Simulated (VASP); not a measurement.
# SiRu (Pm-3m) in VASP: notebook

The runs below take SiRu through single point, with PBEsol.

Program: VASP 6.6.1. These are calculated values, not measurements. Logs are shortened: lines on timing, memory, paths and dates and some standing lists are left out, and cuts for length are marked.

### 1 The undisturbed crystal

The structure is cubic, space group Pm-3m (No. 221). The conventional cell has a = 2.916 Å, b = 2.916 Å, c = 2.916 Å, α = 90.00°, β = 90.00°, γ = 90.00°. Si (site symmetry m-3m) has 8 Ru at 2.53 Å as nearest neighbours. Ru (site symmetry m-3m) is surrounded by 8 Si at 2.53 Å.

The cell comes from a database or a generator and needn't be the stable form of this composition.

### 2 Single point, PBEsol (strained and moved within the space group)

Input file INCAR:

```
SYSTEM = SiRu
ALGO     = Fast           ! electronic algorithm
EDIFF    = 1E-6           ! SCF threshold, eV
ENCUT    = 520            ! plane-wave cutoff, eV
GGA      = PS             ! functional
ISIF     = 2              ! what is computed and relaxed
ISMEAR   = 0              ! smearing method
LASPH    = .True.         ! aspherical terms in the spheres
LCHARG   = .True.         ! write CHGCAR
LELF     = .True.         ! ELF
LREAL    = .False.        ! projectors in reciprocal space
LVHAR    = .True.       
LWAVE    = .False.        ! write WAVECAR
NBANDS   = 16             ! bands
NELM     = 100            ! most SCF steps
PREC     = Accurate       ! precision mode
SIGMA    = 0.1            ! smearing width, eV
```

Input file KPOINTS:

```
k-points
0
Gamma
  14 14 14
  0 0 0
```

Input file POSCAR:

```
SiRu
1.0
    3.0192382171      0.0000000000      0.0000000000
    0.0000000000      3.0192382171      0.0000000000
    0.0000000000      0.0000000000      3.0192382171
Si Ru
1 1
Direct
    0.5000000000      0.5000000000      0.5000000000
    0.0000000000      0.0000000000      0.0000000000
```

Potentials or basis: VASP PAW PBE potentials, release 64 (Si, Ru_pv).

Launch:

```sh
cat potpaw_PBE.64/Si/POTCAR potpaw_PBE.64/Ru_pv/POTCAR > POTCAR
mpirun -np 1 vasp_std > vasp.out
```

OUTCAR:

```text
SYSTEM = SiRu
   EDIFF = 1E-6
   ENCUT = 520
   GGA = PS
   ISIF = 2
   ISMEAR = 0
   LASPH = .True.
   LREAL = .False.
   NELM = 100
   PREC = Accurate

 ion  position               nearest neighbor table
   1  0.500  0.500  0.500-   2 2.61   2 2.61   2 2.61   2 2.61   2 2.61   2 2.61   2 2.61   2 2.61

   2  0.000  0.000  0.000-   1 2.61   1 2.61   1 2.61   1 2.61   1 2.61   1 2.61   1 2.61   1 2.61

  LATTYP: Found a simple cubic cell.
 ALAT       =     3.0192382171

  Lattice vectors:

 A1 = (   3.0192382171,   0.0000000000,   0.0000000000)
 A2 = (   0.0000000000,   3.0192382171,   0.0000000000)
 A3 = (   0.0000000000,   0.0000000000,   3.0192382171)

Analysis of symmetry for initial positions (statically):
=====================================================================
 Subroutine PRICEL returns:
 Original cell was already a primitive cell.

 Routine SETGRP: Setting up the symmetry group for a
 simple cubic supercell.

 Subroutine GETGRP returns: Found 48 space group operations
 (whereof 48 operations were pure point group operations)
 out of a pool of 48 trial point group operations.

The static configuration has the point symmetry O_h .

Analysis of symmetry for dynamics (positions and initial velocities):
=====================================================================
 Subroutine PRICEL returns:
 Original cell was already a primitive cell.

 Routine SETGRP: Setting up the symmetry group for a
 simple cubic supercell.

 Subroutine GETGRP returns: Found 48 space group operations
 (whereof 48 operations were pure point group operations)
 out of a pool of 48 trial point group operations.

The dynamic configuration has the point symmetry O_h .

 Subroutine INISYM returns: Found 48 space group operations
 (whereof 48 operations are pure point group operations),
 and found     1 'primitive' translations

----------------------------------------------------------------------------------------

                                     Primitive cell

  volume of cell :      27.5228

  direct lattice vectors                    reciprocal lattice vectors
     3.019238217  0.000000000  0.000000000     0.331209374  0.000000000  0.000000000
     0.000000000  3.019238217  0.000000000     0.000000000  0.331209374  0.000000000
     0.000000000  0.000000000  3.019238217     0.000000000  0.000000000  0.331209374

  length of vectors
     3.019238217  3.019238217  3.019238217     0.331209374  0.331209374  0.331209374

  position of ions in fractional coordinates (direct lattice)
     0.500000000  0.500000000  0.500000000
     0.000000000  0.000000000  0.000000000

  ion indices of the primitive-cell ions
   primitive index   ion index
                 1           1
                 2           2

----------------------------------------------------------------------------------------

 KPOINTS: k-points

Automatic generation of k-mesh.
 Grid dimensions read from file:
 generate k-points for:   14   14   14

 Generating k-lattice:

  Cartesian coordinates                     Fractional coordinates (reciprocal lattice)
     0.023657812  0.000000000  0.000000000     0.071428571  0.000000000  0.000000000
     0.000000000  0.023657812  0.000000000     0.000000000  0.071428571  0.000000000
     0.000000000  0.000000000  0.023657812     0.000000000  0.000000000  0.071428571

  Length of vectors
     0.023657812  0.023657812  0.023657812

  Shift w.r.t. Gamma in fractional coordinates (k-lattice)
     0.000000000  0.000000000  0.000000000

 Subroutine IBZKPT returns following result:
 ===========================================

 Found    120 irreducible k-points:

 Following reciprocal coordinates:
            Coordinates               Weight
  0.000000  0.000000  0.000000      1.000000
  0.071429  0.000000  0.000000      6.000000
  0.142857  0.000000  0.000000      6.000000
  0.214286  0.000000  0.000000      6.000000
  0.285714  0.000000  0.000000      6.000000
  0.357143  0.000000  0.000000      6.000000
[... 16 lines left out ...]
  0.285714  0.214286  0.000000     24.000000
  0.357143  0.214286  0.000000     24.000000
 [... further k-points ...]
   k-points           NKPTS =    120   k-points in BZ     NKDIM =    120   number of bands    NBANDS=     16
   number of dos      NEDOS =    301   number of ions     NIONS =      2
   total plane-waves  NPLWV =  13824
   dimension x,y,z NGX =    24 NGY =   24 NGZ =   24
   dimension x,y,z NGXF=    48 NGYF=   48 NGZF=   48
   ions per type =               1   1
   NGX,Y,Z   is equivalent  to a cutoff of  13.21, 13.21, 13.21 a.u.
   NGXF,Y,Z  is equivalent  to a cutoff of  26.43, 26.43, 26.43 a.u.
 SYSTEM =  SiRu
   PREC   = accura    normal or accurate (medium, high low for compatibility)
   ISTART =      0    job   : 0-new  1-cont  2-samecut
   ICHARG =      2    charge: 1-file 2-atom 10-const
   ISPIN  =      1    spin polarized calculation?
   LNONCOLLINEAR =      F non collinear calculations
   LSORBIT =      F    spin-orbit coupling
   LASPH  =      T    aspherical Exc in radial PAW
   ENCUT  =  520.0 eV  38.22 Ry    6.18 a.u.   5.61  5.61  5.61*2*pi/ulx,y,z
   NELM   =    100;   NELMIN=  2; NELMDL= -5     # of ELM steps
   EDIFF  = 0.1E-05   stopping-criterion for ELM
   LREAL  =      F    real-space projection
   EDIFFG = 0.1E-04   stopping-criterion for IOM
   NSW    =      0    number of steps for IOM
   IBRION =     -1    ionic relax: 0-MD 1-quasi-New 2-CG
   NFREE  =      0    steps in history (QN), initial steepest desc. (CG)
   ISIF   =      2    stress and relaxation
   ISYM   =      2    0-nonsym 1-usesym 2-fastsym
   POTIM  = 0.5000    time-step for ionic-motion
   TEBEG  =    0.0;   TEEND  =   0.0 temperature during run
   PSTRESS=    0.0 pullay stress
   NELECT =      18.0000    total number of electrons
   NUPDOWN=      -1.0000    fix difference up-down
   EMIN   =  10.00;   EMAX   =-10.00  energy-range for DOS
   EFERMI =   0.00;   METHOD = LEGACY
   ISMEAR =     0;   SIGMA  =   0.10  broadening in eV -4-tet -1-fermi 0-gaus
   EFERMI_NEDOS =   21; number of points for ismear=-14 and -15
   IALGO  =     68    algorithm
   IMIX   =      4    mixing-type and parameters
     AMIX     =   0.40;   BMIX     =  1.00
     AMIX_MAG =   1.60;   BMIX_MAG =  1.00
  volume/ion in A,a.u.               =      13.76        92.87
  Fermi-wavevector in a.u.,A,eV,Ry     =   1.421025  2.685347 27.474396  2.019311
  Thomas-Fermi vector in A             =   2.541878
   LORBIT       =      0    0 simple, 1 ext, 2 COOP (PROOUT), +10 PAW based schemes
   GGA     = PS    functional components
   LHFCALC =     F    Hartree Fock is set to
   AEXX    =    0.0000 exact exchange contribution
   IVDW    =     0    specifies the selected vdW correction
   LEPSILON=     F    determine dielectric tensor
   LRPA    =     F    only Hartree local field effects (RPA)
 non-spin polarized calculation
 RMM-DIIS sequential band-by-band and
 Gauss-broadening in eV      SIGMA  =   0.10
  energy-cutoff  :      520.00
  volume of cell :       27.52
 maximum number of plane-waves:       768
 NGX is ok and might be reduce to    24
   NGX = 11   NGY = 11   NGZ = 11

 number of electron      17.9999999 magnetization

 Free energy of the ion-electron system (eV)
  ---------------------------------------------------
  ext. energy  EPLUGINS =         0.00000000
  ---------------------------------------------------
  free energy    TOTEN  =       -17.11672132 eV

  energy without entropy =      -17.11408362  energy(sigma->0) =      -17.11540247

 E-fermi :  11.5678     XC(G=0): -12.8091

 val. band max:       11.5580323717   @ k =   0.4286   0.3571   0.3571
 cond. band min:      11.5842127890   @ k =   0.5000   0.4286   0.4286
 fundamental gap:      0.0261804173
 Fermi energy:        11.5678280209

 k-point     1 :       0.0000    0.0000    0.0000
  band No.  band energies     occupation
      1     -31.0485      2.00000
      2     -31.0485      2.00000
      3     -31.0485      2.00000
      4      -0.7419      2.00000
      5       7.1840      2.00000
      6       7.1840      2.00000
[... 8 lines left out ...]
     15      21.4065      0.00000
     16      22.6434      0.00000

 k-point     2 :       0.0714    0.0000    0.0000
  band No.  band energies     occupation
      1     -31.0580      2.00000
      2     -31.0477      2.00000
      3     -31.0477      2.00000
      4      -0.6513      2.00000
      5       7.1841      2.00000
      6       7.2196      2.00000
[... 8 lines left out ...]
     15      21.8052      0.00000
     16      22.6459      0.00000

 k-point     3 :       0.1429    0.0000    0.0000
  band No.  band energies     occupation
      1     -31.0847      2.00000
      2     -31.0453      2.00000
      3     -31.0453      2.00000
      4      -0.3828      2.00000
      5       7.1325      2.00000
      6       7.3221      2.00000
[... 8 lines left out ...]
     15      22.6279      0.00000
     16      23.1694      0.00000

 k-point     4 :       0.2143    0.0000    0.0000
  band No.  band energies     occupation
      1     -31.1231      2.00000
      2     -31.0419      2.00000
      3     -31.0419      2.00000
      4       0.0538      2.00000
      5       6.8856      2.00000
      6       7.4775      2.00000
[... 8 lines left out ...]
     15      22.6369      0.00000
     16      25.0032      0.00000
[... 324 lines left out ...]
 k-point    22 :       0.2143    0.2143    0.0000
  band No.  band energies     occupation
      1     -31.1175      2.00000
      2     -31.1133      2.00000
      3     -31.0355      2.00000
      4       0.7650      2.00000
      5       7.0630      2.00000
      6       7.3884      2.00000
[... 8 lines left out ...]
     15      23.7098      0.00000
     16      24.6426      0.00000

 k-point    23 :       0.2857    0.2143    0.0000
  band No.  band energies     occupation
      1     -31.1572      2.00000
      2     -31.1109      2.00000
      3     -31.0318      2.00000
      4       1.2754      2.00000
      5       6.5783      2.00000
      6       7.5601      2.00000
[... 8 lines left out ...]
     15      23.9002      0.00000
     16      24.3432      0.00000

 k-point    24 :       0.3571    0.2143    0.0000
  band No.  band energies     occupation
      1     -31.1945      2.00000
      2     -31.1069      2.00000
      3     -31.0284      2.00000
      4       1.8662      2.00000
      5       5.8864      2.00000
      6       7.7963      2.00000
[... 8 lines left out ...]
     15      23.2594      0.00000
     16      24.6051      0.00000

 [... further k-points ...]

------------------------ aborting loop because EDIFF is reached ----------------------------------------

  FORCE on cell =-STRESS in cart. coord.  units (eV):
  Direction    XX          YY          ZZ          XY          YZ          ZX
  --------------------------------------------------------------------------------------
  -------------------------------------------------------------------------------------
  Total       -4.0305756     -4.0305756     -4.0305756      0.0000000     -0.0000000      0.0000000
  in kB     -234.6310675   -234.6310675   -234.6310675      0.0000000     -0.0000000      0.0000000
  external PRESSURE =    -234.6310675 kB  Pullay stress =       0.0000000 kB

 VOLUME and BASIS-vectors are now :
 -----------------------------------------------------------------------------
  energy-cutoff  :      520.00
  volume of cell :       27.52
      direct lattice vectors                 reciprocal lattice vectors
     3.019238217  0.000000000  0.000000000     0.331209374  0.000000000  0.000000000
     0.000000000  3.019238217  0.000000000     0.000000000  0.331209374  0.000000000
     0.000000000  0.000000000  3.019238217     0.000000000  0.000000000  0.331209374

 POSITION                                       TOTAL-FORCE (eV/Angst)
 -----------------------------------------------------------------------------------
      1.50962      1.50962      1.50962         0.000000      0.000000      0.000000
      0.00000      0.00000      0.00000         0.000000      0.000000      0.000000
 -----------------------------------------------------------------------------------
    total drift:                                0.000000      0.000000      0.000000

  FREE ENERGIE OF THE ION-ELECTRON SYSTEM (eV)
  ---------------------------------------------------
  free  energy   TOTEN  =       -17.1167213224 eV

  energy  without entropy=      -17.1140836190  energy(sigma->0) =      -17.11540247
```

Run time: 18 s. Hardware: 1 thread of Intel Xeon 6975P-C (Granite Rapids), shared host; peak memory 0.17 GiB.

Results:

| Quantity | Value |
| --- | --- |
| Free energy | -17.1167 eV |
| Pressure | -23.5 GPa |
| Band gap on the k mesh | none (metal or under the smearing width) |

Caveat: so large a pressure means that the cell lies far from this level's equilibrium, or that cutoff or potentials fall short; the potentials were made for another functional, which shifts forces and pressure.

[end of part 1 of 2]
